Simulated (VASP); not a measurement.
# AlAs (F-43m) in VASP: a series of runs, part 3 of 3

VASP 6.6.1. The steps go on from the part before.

## 4. G0W0 quasiparticle levels, PBE

POSCAR reads:

```
AlAs
1.0
    0.0000000000      2.8304000000      2.8304000000
    2.8304000000      0.0000000000      2.8304000000
    2.8304000000      2.8304000000      0.0000000000
As Al
1 1
Direct
    0.7500000000      0.7500000000      0.7500000000
    0.0000000000      0.0000000000      0.0000000000
```

INCAR.step1 reads:

```
  ALGO = Fast
  EDIFF = 1E-8
  ENCUT = 450
  GGA = PE
  ISMEAR = 0
  LASPH = True
  LCHARG = False
  LREAL = False
  LWAVE = True
  NELM = 80
  PREC = Accurate
  SIGMA = 0.01
```

INCAR.step2 reads:

```
  ALGO = Exact
  EDIFF = 1E-8
  ENCUT = 450
  GGA = PE
  ISMEAR = 0
  ISTART = 1
  LASPH = True
  LCHARG = False
  LOPTICS = True
  LREAL = False
  LWAVE = True
  NBANDS = 58
  NELM = 1
  PREC = Accurate
  SIGMA = 0.01
```

INCAR.step3 reads:

```
  ALGO = EVGW0
  EDIFF = 1E-8
  ENCUT = 450
  ENCUTGW = 260
  GGA = PE
  ISMEAR = 0
  ISTART = 1
  LASPH = True
  LCHARG = False
  LREAL = False
  LWAVE = False
  NBANDS = 58
  NBANDSGW = 12
  NELMGW = 1
  NOMEGA = 48
  PREC = Accurate
  PRECFOCK = Fast
  SIGMA = 0.01
```

KPOINTS reads:

```
k-points
0
Gamma
  3 3 3
```

Potentials or basis: VASP PAW PBE potentials, release 64 (As_GW, Al_GW).

Started as:

```
cat potpaw_PBE.64/As_GW/POTCAR potpaw_PBE.64/Al_GW/POTCAR > POTCAR
cp INCAR.step1 INCAR
mpirun -np 1 vasp_std > vasp.out
cp INCAR.step2 INCAR
mpirun -np 1 vasp_std > vasp.out
cp INCAR.step3 INCAR
mpirun -np 1 vasp_std > vasp.out
```

OUTCAR:

```text
EDIFF = 1E-8
   ENCUT = 450
   ENCUTGW = 260
   GGA = PE
   ISMEAR = 0
   ISTART = 1
   LASPH = True
   LREAL = False
   NELMGW = 1
   PREC = Accurate
   PRECFOCK = Fast

 Found      4 irreducible k-points:

 Following reciprocal coordinates:
            Coordinates               Weight
  0.000000  0.000000  0.000000      1.000000
  0.333333  0.000000  0.000000      8.000000
  0.333333  0.333333  0.000000      6.000000
 -0.333333  0.333333  0.000000     12.000000
   k-points           NKPTS =      4   k-points in BZ     NKDIM =     27   number of bands    NBANDS=     58
   number of dos      NEDOS =    301   number of ions     NIONS =      2
   total plane-waves  NPLWV =  21952
   dimension x,y,z NGX =    28 NGY =   28 NGZ =   28
   dimension x,y,z NGXF=    56 NGYF=   56 NGZF=   56
   ions per type =               1   1
   NGX,Y,Z   is equivalent  to a cutoff of  11.63, 11.63, 11.63 a.u.
   NGXF,Y,Z  is equivalent  to a cutoff of  23.26, 23.26, 23.26 a.u.
 SYSTEM =  unknown system
   PREC   = accura    normal or accurate (medium, high low for compatibility)
   ISTART =      1    job   : 0-new  1-cont  2-samecut
   ICHARG =      0    charge: 1-file 2-atom 10-const
   ISPIN  =      1    spin polarized calculation?
   LNONCOLLINEAR =      F non collinear calculations
   LSORBIT =      F    spin-orbit coupling
   LASPH  =      T    aspherical Exc in radial PAW
   ENCUT  =  450.0 eV  33.07 Ry    5.75 a.u.   6.92  6.92  6.92*2*pi/ulx,y,z
   NELM   =     60;   NELMIN=  2; NELMDL=  0     # of ELM steps
   EDIFF  = 0.1E-07   stopping-criterion for ELM
   LREAL  =      F    real-space projection
   EDIFFG = 0.1E-06   stopping-criterion for IOM
   NSW    =      0    number of steps for IOM
   IBRION =     -1    ionic relax: 0-MD 1-quasi-New 2-CG
   NFREE  =      0    steps in history (QN), initial steepest desc. (CG)
   ISIF   =      0    stress and relaxation
   ISYM   =      3    0-nonsym 1-usesym 2-fastsym
   POTIM  = 0.5000    time-step for ionic-motion
   TEBEG  =    0.0;   TEEND  =   0.0 temperature during run
   PSTRESS=    0.0 pullay stress
   NELECT =       8.0000    total number of electrons
   NUPDOWN=      -1.0000    fix difference up-down
   EMIN   =  10.00;   EMAX   =-10.00  energy-range for DOS
   EFERMI =   0.00;   METHOD = LEGACY
   ISMEAR =     0;   SIGMA  =   0.01  broadening in eV -4-tet -1-fermi 0-gaus
   EFERMI_NEDOS =   21; number of points for ismear=-14 and -15
   IALGO  =     38    algorithm
   IMIX   =      4    mixing-type and parameters
     AMIX     =   0.40;   BMIX     =  1.00
     AMIX_MAG =   1.60;   BMIX_MAG =  1.00
  volume/ion in A,a.u.               =      22.67       153.02
  Fermi-wavevector in a.u.,A,eV,Ry     =   0.918150  1.735052 11.469706  0.843000
  Thomas-Fermi vector in A             =   2.043199
   LORBIT       =      0    0 simple, 1 ext, 2 COOP (PROOUT), +10 PAW based schemes
   GGA     = PE    functional components
   LHFCALC =     T    Hartree Fock is set to
   PRECFOCK=fast      Normal, Fast or Accurate (Low or Medium for compatibility)
   ENCUT4O =  -1.0   cutoff for four orbital integrals eV
   NKREDX  =     1    reduce k-point grid by
   NKREDY  =     1    reduce k-point grid by
   NKREDZ  =     1    reduce k-point grid by
   AEXX    =    1.0000 exact exchange contribution
   HFSCREEN=    0.0000 screening length (either q_TF or 0.3 A-1)
   HFSCREENC=   0.0000 screening length for correlation (either q_TF or 0.3 A-1)
   ENCUTFOCK=  -1.0 apply spherical cutoff to Coloumb kernel
   IVDW    =     0    specifies the selected vdW correction
   LEPSILON=     F    determine dielectric tensor
   LRPA    =     F    only Hartree local field effects (RPA)
   LRPAFORCE           =     F    calculate RPA forces
   ENCUTGW             = 260.0    cutoff for response function in eV
   ENCUTGWSOFT         = 208.0    soft cutoff for Coulomb kernel in GW response function in eV
   ENCUTLF             =  -1.0    cutoff for local field effects
   NELMGW              =     1    number of iterations in solving QP/BSE equation
   NELMHF              =     1    number of iterations in the inner HF iteration
   NKREDLFX            =     1    NKREDLFY  =   1   NKREDLFZ  =   1
 non-spin polarized calculation
 Gauss-broadening in eV      SIGMA  =   0.01
  energy-cutoff  :      450.00
  volume of cell :       45.35
 maximum number of plane-waves:      1002
  NGX = 16; NGY = 16; NGZ = 16
   NGX = 13   NGY = 13   NGZ = 13
 maximum number of plane-waves:       432

 QP shifts <psi_nk| G(iteration)W_0 |psi_nk>: iteration 1
 for sc-GW calculations column KS-energies equals QP-energies in previous step
 and V_xc(KS)=  KS-energies - (<T + V_ion + V_H > + <T+V_H+V_ion>^1  + <V_x>^1)

 k-point   1 :       0.0000    0.0000    0.0000
  band No.  KS-energies  QP-energies   sigma(KS)   V_xc(KS)     V^pw_x(r,r')   Z            occupation Imag(sigma)

      1      -8.3335      -8.8359     -11.5680     -10.8836     -17.8583       0.7340       2.0000       1.2542
      2       3.5352       3.1278     -11.8234     -11.2966     -13.6193       0.7734       2.0000       0.0658
      3       3.5352       3.1278     -11.8234     -11.2966     -13.6193       0.7734       2.0000       0.0658
      4       3.5352       3.1278     -11.8234     -11.2966     -13.6193       0.7734       2.0000       0.0658
      5       5.5669       6.1321      -9.1864      -9.9194      -5.1830       0.7711       0.0000      -0.0887
      6       7.7457       8.0434      -8.7351      -9.1275      -4.4303       0.7587       0.0000      -0.1116
      7       7.7457       8.0434      -8.7351      -9.1275      -4.4303       0.7587       0.0000      -0.1116
      8       7.7457       8.0434      -8.7351      -9.1275      -4.4303       0.7587       0.0000      -0.1116
      9      12.3652      12.3581      -7.4475      -7.4384      -2.1530       0.7912       0.0000      -0.3523
     10      12.4762      12.7883      -8.6576      -9.0745      -3.6484       0.7486       0.0000      -0.2119
     11      12.4762      12.7883      -8.6576      -9.0745      -3.6484       0.7486       0.0000      -0.2119
     12      14.9039      14.9184      -7.5458      -7.5650      -1.9594       0.7571       0.0000      -0.5374

 k-point   2 :       0.3333    0.0000    0.0000
  band No.  KS-energies  QP-energies   sigma(KS)   V_xc(KS)     V^pw_x(r,r')   Z            occupation Imag(sigma)

      1      -7.3746      -7.7526     -11.7637     -11.2378     -17.7919       0.7188       2.0000       1.0412
      2      -0.9945      -1.5482     -10.7238      -9.9705     -13.6264       0.7351       2.0000       0.1915
      3       2.8607       2.4097     -11.6170     -11.0331     -13.5167       0.7723       2.0000       0.0723
      4       2.8607       2.4097     -11.6170     -11.0331     -13.5167       0.7723       2.0000       0.0723
      5       5.8524       6.2200      -8.7716      -9.2496      -4.7830       0.7690       0.0000      -0.0858
      6       8.3245       8.5963      -8.5617      -8.9184      -4.1428       0.7622       0.0000      -0.1287
      7       8.3245       8.5963      -8.5617      -8.9184      -4.1428       0.7622       0.0000      -0.1287
      8      11.0141      11.2231      -8.6655      -8.9468      -3.6931       0.7429       0.0000      -0.2434
      9      12.5134      12.7465      -8.5552      -8.8664      -3.4158       0.7488       0.0000      -0.2826
     10      12.5134      12.7465      -8.5552      -8.8664      -3.4158       0.7488       0.0000      -0.2826
     11      12.8667      12.9546      -7.7878      -7.9010      -2.5536       0.7769       0.0000      -0.3522
     12      17.4350      17.6837      -8.4471      -8.7841      -2.4028       0.7381       0.0000      -0.6777

 k-point   3 :       0.3333    0.3333    0.0000
  band No.  KS-energies  QP-energies   sigma(KS)   V_xc(KS)     V^pw_x(r,r')   Z            occupation Imag(sigma)

      1      -7.0304      -7.3818     -11.8686     -11.3657     -17.7612       0.6986       2.0000       0.9523
      2      -0.7874      -1.2932     -11.0126     -10.3265     -13.8609       0.7373       2.0000       0.1766
      3       1.7176       1.2049     -11.2067     -10.5225     -13.3551       0.7492       2.0000       0.0903
      4       1.7176       1.2049     -11.2067     -10.5225     -13.3551       0.7492       2.0000       0.0903
      5       5.4596       5.5760      -8.0109      -8.1614      -4.0975       0.7732       0.0000      -0.0826
      6       6.4823       6.6747      -8.2794      -8.5278      -4.2607       0.7746       0.0000      -0.0894
      7      11.6514      12.0247      -9.2832      -9.7903      -4.1102       0.7361       0.0000      -0.2656
      8      11.6514      12.0247      -9.2832      -9.7903      -4.1102       0.7361       0.0000      -0.2656
      9      12.5422      13.0290      -9.3466      -9.9870      -4.2387       0.7601       0.0000      -0.2982
     10      14.4171      14.6989      -8.7309      -9.1078      -3.2591       0.7478       0.0000      -0.4004
     11      17.1580      17.3512      -8.2530      -8.5136      -2.2750       0.7418       0.0000      -0.6571
     12      17.7947      18.0055      -8.6469      -8.9272      -2.5871       0.7521       0.0000      -0.8063

 k-point   4 :      -0.3333    0.3333    0.0000
  band No.  KS-energies  QP-energies   sigma(KS)   V_xc(KS)     V^pw_x(r,r')   Z            occupation Imag(sigma)

      1      -6.4707      -6.7787     -12.1799     -11.7396     -17.8755       0.6995       2.0000       0.8426
      2      -1.5717      -2.1388     -10.7549      -9.9715     -13.9439       0.7239       2.0000       0.2200
      3      -0.0239      -0.6088     -10.4391      -9.6573     -12.8616       0.7483       2.0000       0.1335
      4       1.9771       1.4784     -11.3084     -10.6486     -13.3800       0.7557       2.0000       0.0845
      5       6.0685       6.2327      -8.1322      -8.3442      -4.1209       0.7747       0.0000      -0.0888
      6       9.8457      10.1351      -9.0594      -9.4415      -4.5482       0.7574       0.0000      -0.1703
      7      10.7797      11.1112      -8.8707      -9.3165      -3.8466       0.7434       0.0000      -0.2364
      8      11.0997      11.4748      -9.0493      -9.5561      -3.9735       0.7401       0.0000      -0.2439
      9      11.4261      11.7309      -8.8579      -9.2668      -3.8189       0.7452       0.0000      -0.2412
     10      12.3724      12.5975      -8.5661      -8.8635      -3.5306       0.7569       0.0000      -0.2651
     11      17.8105      17.9073      -7.8911      -8.0199      -2.0343       0.7509       0.0000      -0.6921
     12      18.2421      18.3268      -8.0353      -8.1484      -2.0993       0.7491       0.0000      -0.7598
```

Wall time 24 s (1 thread of Intel Xeon 6975P-C (Granite Rapids), shared host); peak memory 0.44 GiB.

These settings aren't checked as converged: the numbers below hold their error.

Results:

| Property | Result |
| --- | --- |
| Band gap on the k mesh, mean-field level | 1.92 eV, indirect (least direct gap 2.03 eV) |
| Quasiparticle gap | 2.45 eV |
| Least direct quasiparticle gap | 3.00 eV |

Caveat: the k mesh is coarse (spacing up to 0.64 Å⁻¹), so the values aren't converged; bands, screening cutoff and mesh are small and nothing is extrapolated, so the quasiparticle values aren't converged; an odd mesh through Γ misses points on the zone boundary, where band edges often lie.

## 5. G0W0 quasiparticle levels, PBE

POSCAR is that of step 4.

INCAR.step1 is that of step 4.

Changes to INCAR.step2 since step 4:

```diff
@@ -11,3 +11,3 @@
   LWAVE = True
-  NBANDS = 58
+  NBANDS = 112
   NELM = 1
```

Changes to INCAR.step3 since step 4:

```diff
@@ -3,3 +3,3 @@
   ENCUT = 450
-  ENCUTGW = 260
+  ENCUTGW = 200
   GGA = PE
@@ -11,3 +11,3 @@
   LWAVE = False
-  NBANDS = 58
+  NBANDS = 112
   NBANDSGW = 12
```

KPOINTS is that of step 4.

Potentials or basis: VASP PAW PBE potentials, release 64 (As_GW, Al_GW).

Started as:

```
cat potpaw_PBE.64/As_GW/POTCAR potpaw_PBE.64/Al_GW/POTCAR > POTCAR
cp INCAR.step1 INCAR
mpirun -np 1 vasp_std > vasp.out
cp INCAR.step2 INCAR
mpirun -np 1 vasp_std > vasp.out
cp INCAR.step3 INCAR
mpirun -np 1 vasp_std > vasp.out
```

OUTCAR:

```text
EDIFF = 1E-8
   ENCUT = 450
   ENCUTGW = 200
   GGA = PE
   ISMEAR = 0
   ISTART = 1
   LASPH = True
   LREAL = False
   NELMGW = 1
   PREC = Accurate
   PRECFOCK = Fast

 Found      4 irreducible k-points:

 Following reciprocal coordinates:
            Coordinates               Weight
  0.000000  0.000000  0.000000      1.000000
  0.333333  0.000000  0.000000      8.000000
  0.333333  0.333333  0.000000      6.000000
 -0.333333  0.333333  0.000000     12.000000
   k-points           NKPTS =      4   k-points in BZ     NKDIM =     27   number of bands    NBANDS=    112
   number of dos      NEDOS =    301   number of ions     NIONS =      2
   total plane-waves  NPLWV =  21952
   dimension x,y,z NGX =    28 NGY =   28 NGZ =   28
   dimension x,y,z NGXF=    56 NGYF=   56 NGZF=   56
   ions per type =               1   1
   NGX,Y,Z   is equivalent  to a cutoff of  11.63, 11.63, 11.63 a.u.
   NGXF,Y,Z  is equivalent  to a cutoff of  23.26, 23.26, 23.26 a.u.
 SYSTEM =  unknown system
[... 53 lines left out ...]
   NELMHF              =     1    number of iterations in the inner HF iteration
   NKREDLFX            =     1    NKREDLFY  =   1   NKREDLFZ  =   1
 non-spin polarized calculation
 Gauss-broadening in eV      SIGMA  =   0.01
  energy-cutoff  :      450.00
  volume of cell :       45.35
 maximum number of plane-waves:      1002
  NGX = 16; NGY = 16; NGZ = 16
   NGX = 13   NGY = 13   NGZ = 13
 maximum number of plane-waves:       302

 QP shifts <psi_nk| G(iteration)W_0 |psi_nk>: iteration 1
 for sc-GW calculations column KS-energies equals QP-energies in previous step
 and V_xc(KS)=  KS-energies - (<T + V_ion + V_H > + <T+V_H+V_ion>^1  + <V_x>^1)

 k-point   1 :       0.0000    0.0000    0.0000
  band No.  KS-energies  QP-energies   sigma(KS)   V_xc(KS)     V^pw_x(r,r')   Z            occupation Imag(sigma)

      1      -8.3335      -8.9679     -11.7538     -10.8836     -17.8583       0.7291       2.0000       1.2409
      2       3.5352       2.9359     -12.0730     -11.2966     -13.6193       0.7719       2.0000       0.0629
      3       3.5352       2.9359     -12.0730     -11.2966     -13.6193       0.7719       2.0000       0.0629
      4       3.5352       2.9359     -12.0730     -11.2966     -13.6193       0.7719       2.0000       0.0629
      5       5.5669       5.9832      -9.3782      -9.9194      -5.1830       0.7692       0.0000      -0.0883
      6       7.7457       7.9105      -8.9106      -9.1275      -4.4303       0.7594       0.0000      -0.1132
      7       7.7457       7.9105      -8.9106      -9.1275      -4.4303       0.7594       0.0000      -0.1132
      8       7.7457       7.9105      -8.9106      -9.1275      -4.4303       0.7594       0.0000      -0.1132
      9      12.3652      12.2512      -7.5826      -7.4384      -2.1530       0.7903       0.0000      -0.3519
     10      12.4762      12.6273      -8.8719      -9.0745      -3.6484       0.7457       0.0000      -0.2133
     11      12.4762      12.6273      -8.8719      -9.0745      -3.6484       0.7457       0.0000      -0.2133
     12      14.9039      14.7963      -7.7071      -7.5650      -1.9594       0.7572       0.0000      -0.5380
[... 36 lines left out ...]
      1      -6.4707      -6.9271     -12.3997     -11.7396     -17.8755       0.6914       2.0000       0.8326
      2      -1.5717      -2.2671     -10.9294      -9.9715     -13.9439       0.7260       2.0000       0.2152
      3      -0.0239      -0.7385     -10.6154      -9.6573     -12.8616       0.7460       2.0000       0.1285
      4       1.9771       1.3131     -11.5259     -10.6486     -13.3800       0.7569       2.0000       0.0792
      5       6.0685       6.1181      -8.2800      -8.3442      -4.1209       0.7733       0.0000      -0.0898
      6       9.8457       9.9749      -9.2711      -9.4415      -4.5482       0.7580       0.0000      -0.1693
      7      10.7797      10.9607      -9.0727      -9.3165      -3.8466       0.7424       0.0000      -0.2346
      8      11.0997      11.3173      -9.2621      -9.5561      -3.9735       0.7401       0.0000      -0.2428
      9      11.4261      11.5773      -9.0639      -9.2668      -3.8189       0.7451       0.0000      -0.2409
     10      12.3724      12.4422      -8.7713      -8.8635      -3.5306       0.7568       0.0000      -0.2665
     11      17.8105      17.7599      -8.0873      -8.0199      -2.0343       0.7506       0.0000      -0.6880
     12      18.2421      18.1763      -8.2364      -8.1484      -2.0993       0.7477       0.0000      -0.7572
```

OUTCAR.step1:

```text
EDIFF = 1E-8
   ENCUT = 450
   GGA = PE
   ISMEAR = 0
   LASPH = True
[... 151 lines left out ...]
 -----------------------------------------------------------------------------------
      4.24560      4.24560      4.24560        -0.000000     -0.000000     -0.000000
      0.00000      0.00000      0.00000         0.000000      0.000000      0.000000
 -----------------------------------------------------------------------------------
    total drift:                                0.000000      0.000000      0.000000

  FREE ENERGIE OF THE ION-ELECTRON SYSTEM (eV)
  ---------------------------------------------------
  free  energy   TOTEN  =        -8.9526344045 eV

  energy  without entropy=       -8.9526344045  energy(sigma->0) =       -8.95263440
```

Run time: 21 s. Hardware: 1 thread of Intel Xeon 6975P-C (Granite Rapids), shared host; peak memory 0.32 GiB.

These settings aren't checked as converged: the numbers below hold their error.

What came out:

- Band gap on the k mesh, mean-field level: 1.92 eV, indirect (least direct gap 2.03 eV)
- Quasiparticle gap: 2.53 eV
- Least direct quasiparticle gap: 3.05 eV

Caveat: the k mesh is coarse (spacing up to 0.64 Å⁻¹), so the values aren't converged; bands, screening cutoff and mesh are small and nothing is extrapolated, so the quasiparticle values aren't converged; an odd mesh through Γ misses points on the zone boundary, where band edges often lie.

## 6. For comparison

An earlier run on the cell as given: functional PBE; potentials or basis VASP PAW PBE potentials, release 64 (As, Al); cutoff 520 eV; k mesh 8 × 8 × 8; occupations fermi-dirac, width 0.05 eV; no spin polarisation.

* Pressure: 2.8 GPa
* Band gap on the k mesh: 1.43 eV, indirect (least direct gap 2.06 eV)
